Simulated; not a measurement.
HgBr: the gap against volume

HgBr, I4/mmm, a = 4.650 Å, c = 11.282 Å. The structure is a COD entry; whether it is the stable form wasn't checked. The program: PBE+D3(BJ), PAW, 420 eV, Γ-centred 8×8×8 mesh on 4 atoms, Gaussian smearing 0.02 eV; no spin polarisation. Shape and atoms are relaxed at each volume; x = ln(V/V0) with V0 = 30.495 Å³/atom. The gap is read at the mesh points alone.

```tsv
x	gap y (eV)
-0.1278	1.309
-0.0943	1.469
-0.0619	1.624
-0.0305	1.772
0.0000	1.909
0.0296	2.037
0.0583	2.155
0.0953	?
```

**Question.** Fit a straight line to the other rows, give the volume deformation potential of the gap and its pressure coefficient, and predict the missing gap. B0 = 17.2 GPa.

**Answer.** Means x = -0.03237, y = 1.7536; Σ(Δx)² = 0.02693, ΣΔxΔy = 0.1229; the slope is their ratio. y = 1.9013 + 4.5643 x. The slope is the deformation potential a = dE_g/d ln V = 4.56 eV, and dE_g/dP = −a/B0 = -265 meV/GPa. At x = 0.0953 the fit asked for gives 2.336 eV. The run gave 2.296 eV, so the fit is 0.040 eV too high, 4.1 % of the span of the series, against an rms of 0.008 eV on the fitted rows. The row lies outside the fitted range. With a term in x² added, a fit to the same known rows predicts 2.307 eV, so most of the miss is curvature that the known rows already hold.

Spin-orbit coupling is left out, which matters for the bands of heavy elements. Semilocal functionals give gaps under the measured ones; changes of the gap mostly carry over better.

Cost: 8 runs of about 6.9 core-minutes in all, on Arm Neoverse V2 (shared hosts).